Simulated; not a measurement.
**Cs2LiGaF6: input and output**

The input, for the program (plane waves, PAW):

```yaml
crystal:
  lattice:
    - [3.111633, 5.389503, 0.0]
    - [-3.111633, 5.389503, 0.0]
    - [0.0, 0.0, 5.065055]
  atoms:
    - { symbol: Li, position: [0.0, 0.0, 0.5] }
    - { symbol: Cs, position: [0.3333, 0.3333, 0.2699] }
    - { symbol: Cs, position: [0.6666, 0.6667, 0.7301] }
    - { symbol: F, position: [0.1388, 0.1392, 0.7618] }
    - { symbol: F, position: [0.722, 0.1388, 0.7618] }
    - { symbol: F, position: [0.1392, 0.722, 0.7618] }
    - { symbol: F, position: [0.278, 0.8608, 0.2382] }
    - { symbol: F, position: [0.8608, 0.8612, 0.2382] }
    - { symbol: F, position: [0.8612, 0.278, 0.2382] }
    - { symbol: Ga, position: [0.0, 0.0, 0.0] }
  symmetry: { tolerance: 0.0003 }
kpoints:
  mp_grid: { grid: [5, 5, 5], shift: [0, 0, 0] }
  band_path:
    path:
      - [0.0, 0.0, 0.0]
      - [0.49999994, 0.50000002, 0.0]
      - [0.33333329, 0.66666675, 0.0]
      - [0.0, 0.0, 0.0]
      - [0.0, 0.0, 0.5]
      - [0.49999994, 0.50000002, 0.5]
      - [0.33333329, 0.66666675, 0.5]
      - [0.0, 0.0, 0.5]
      - [0.49999994, 0.50000002, 0.5]
      - [0.49999994, 0.50000002, 0.0]
      - [0.33333329, 0.66666675, 0.5]
    npoints: 6
magnetization:
  spin_polarized: false
scf:
  occupations: { method: fermi_dirac }
  lower_state_search: "off"
  max_iter: 200
hamiltonian:
  pseudopotentials: { kind: paw }
  xc: pbe
basis:
  ecutwfc: 420
  fft_grid_basis: typed
output:
  forces: true
  stress: true
  eigenvalues: true
  bader: true
  populations: true
  elf: true
  write_potential: true
  volumetric_format: npy
  dos:
    e_range: [-12, 8]
    de: 0.05
    projected: { site_lists: { Cs: [Cs], F: [F], Ga: [Ga], Li: [Li] } }
checkpoint:
  read: saved_state
```

The saved state is an earlier solution for the same cell, perhaps on another mesh. 

Output (shortened):

```
SCF iter   1: F=—  Δρ=5.07e-4  dr2=4.51e-4
SCF iter   2: F=—  Δρ=2.29e-4  dr2=1.14e-4
SCF iter   3: F=—  Δρ=1.26e-4  dr2=2.18e-5
SCF iter   4: F=—  Δρ=2.77e-5  dr2=1.48e-6
SCF iter   5: F=—  Δρ=1.26e-5  dr2=1.55e-7
SCF iter   6: F=-20190.8956 eV  Δρ=4.09e-6  dr2=1.70e-8
Free energy (F): -20190.8956 eV
Harris-Foulkes:  -20190.8956 eV  (|F-HF|=5.66e-8)
Internal energy: -20190.8956 eV  (E = F + TS)
E sigma→0 (E₀):  -20190.8956 eV
Fermi energy:    5.3058 eV
--- Forces (eV/Å), atoms counted from 1 ---
  atom   1  Li     0.0000     0.0000     0.0000
  atom   2  Cs     0.0000     0.0000     0.0195
  atom   3  Cs     0.0000     0.0000    -0.0195
  atom   4  F      0.0000     0.1641     0.1735
  atom   5  F     -0.1422    -0.0821     0.1735
  atom   6  F      0.1422    -0.0821     0.1735
  atom   7  F      0.1422     0.0821    -0.1735
  atom   8  F      0.0000    -0.1641    -0.1735
  atom   9  F     -0.1422     0.0821    -0.1735
  atom  10  Ga     0.0000     0.0000     0.0000
--- Stress (GPa, compression-positive) ---
        2.3278       0.0000       0.0000
        0.0000       2.3278       0.0000
        0.0000       0.0000       1.7562
  P = ⅓ Tr σ = 2.1373 GPa (21.373 kbar)
--- Löwdin populations: 10 sites ---
  site symbol       q [e]
     0     Li      2.2001
     1     Cs      8.0497
     2     Cs      8.0497
     3      F      7.5772
     4      F      7.5772
     5      F      7.5772
     6      F      7.5772
     7      F      7.5772
     8      F      7.5772
     9     Ga     11.9393
  spilling = 0.0039 (of n_electrons = 76.0000)
--- Bader charges: 10 sites ---
  site symbol  charge [e]  shift [e]
     0     Li      0.8998     0.0010
     1     Cs      0.9211     0.0000
     2     Cs      0.9211     0.0000
     3      F     -0.7995     0.0022
     4      F     -0.7995     0.0022
     5      F     -0.7995     0.0022
     6      F     -0.7995     0.0022
     7      F     -0.7995     0.0022
     8      F     -0.7995     0.0022
     9     Ga      2.0549     0.0124
```

Total energies depend on the potentials used, so only differences within one code and one set of settings carry meaning.

Origin: a database entry at a rescaled volume.

The run behind this (10 atoms in its input) needed 74 s of wall time on one thread (processor not recorded). The program was a development build.
